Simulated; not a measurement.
# LaCrGe3 (P6_3/mmc): equation of state

One table from this session's results is given with a row withheld; the runs are named, their logs left out.

Method: DFT PBE, scalar-relativistic, plane waves, PAW.

Spin polarisation is switched off on purpose; where the compound carries moments, volume, stiffness and gap are then not the real material's.

### The starting structure

The structure is hexagonal, space group P6_3/mmc (No. 194). Conventional cell: a = 6.229 Å, b = 6.229 Å, c = 5.634 Å, α = 90.00°, β = 90.00°, γ = 120.00°. La (site symmetry -6m2) is surrounded by 12 Ge at 3.13 to 3.21 Å. Cr (site symmetry -3m) is surrounded by 6 Ge at 2.50 Å and 2 Cr at 2.82 Å. Around Ge (site symmetry mm2) lie 2 Cr at 2.50 Å and 2 Ge at 2.66 Å.

Coordinates:

```
La Cr Ge
1.0
     6.22918    0.00000    0.00000
    -3.11459    5.39462    0.00000
     0.00000    0.00000    5.63374
La Cr Ge
2 2 6
Direct
  0.33333 0.66667 0.75000
  0.66667 0.33333 0.25000
  0.00000 0.00000 0.00000
  0.00000 0.00000 0.50000
  0.19123 0.38245 0.25000
  0.80877 0.19123 0.75000
  0.61755 0.80877 0.25000
  0.80877 0.61755 0.75000
  0.19123 0.80877 0.25000
  0.38245 0.19123 0.75000
```

An earlier run at PBE left this cell at 18.932 Å³/atom and 0.01 GPa (6×6×6 mesh).

Volume factors to run: 0.980, 1.020, 0.960, 1.040.

Set-up of the first run:

input.yaml

```yaml
crystal:
  lattice:
    - [6.1873677262, 0.0, 0.0]
    - [-3.0936838631, 5.3584176334, 0.0]
    - [0.0, 0.0, 5.59592955]
  atoms:
    - { symbol: La, position: [0.3333333333, 0.6666666667, 0.75] }
    - { symbol: La, position: [0.6666666667, 0.3333333333, 0.25] }
    - { symbol: Cr, position: [0.0, 0.0, 0.0] }
    - { symbol: Cr, position: [0.0, 0.0, 0.5] }
    - { symbol: Ge, position: [0.1912258081, 0.3824516162, 0.25] }
    - { symbol: Ge, position: [0.8087741919, 0.1912258081, 0.75] }
    - { symbol: Ge, position: [0.6175483838, 0.8087741919, 0.25] }
    - { symbol: Ge, position: [0.8087741919, 0.6175483838, 0.75] }
    - { symbol: Ge, position: [0.1912258081, 0.8087741919, 0.25] }
    - { symbol: Ge, position: [0.3824516162, 0.1912258081, 0.75] }
basis:
  ecutwfc: 420
  ecutrho_ratio: 4
kpoints:
  mp_grid: { grid: [6, 6, 6] }
hamiltonian:
  xc: pbe
scf:
  occupations: { method: gaussian, width: 0.05 }
output:
  forces: true
  stress: true
  eigenvalues: true
relax:
  f_tol: 0.01
  max_steps: 40
  cell: { stress_tol: 0.1, fix: [volume] }
```

The run is started by

```bash
$ dft run input.yaml --threads 2 --pin off --max-ram 5120MiB --backend cpu --events-out ev --progress --plain --runs-dir out
```

Among the steps run: Scaling the volume by 0.980; Scaling the volume by 1.020; Scaling the volume by 0.960; At 1.040 of the relaxed volume.

One table of the session follows, with a row left open; its other results are not shown here.

It belongs to the step «Energy and pressure against volume». 

```
volume (Å³/atom)  energy (meV/atom)  pressure (GPa)
          18.174              10.15            4.47
          18.553               2.44            2.11
          18.932               0.00            0.01
          19.310                  ?               ?
          19.689               8.78           -3.55
```

Q: Estimate the row for volume (Å³/atom) = 19.310 from the others.

Worked estimate for «energy (meV/atom)». A straight line through the neighbours (18.932, 0.00) and (19.689, 8.78) gives 0.00 + (8.78 − 0.00) × (19.310 − 18.932) / (19.689 − 18.932) = 4.38; a parabola fitted to 3 rows on both sides gives 2.11.

The run gave: energy (meV/atom): 2.28; pressure (GPa): -1.88. In «energy (meV/atom)» the line misses by +2.10 and the parabola by -0.17.

Timing: 5 of the runs behind this (inputs of 10 atoms) took 70 s to 1.9 min of wall time each (median 1.7 min), on 2 threads of Intel Xeon Platinum 8259CL (Skylake/Cascade Lake). The hosts were shared, and the program was a development build.
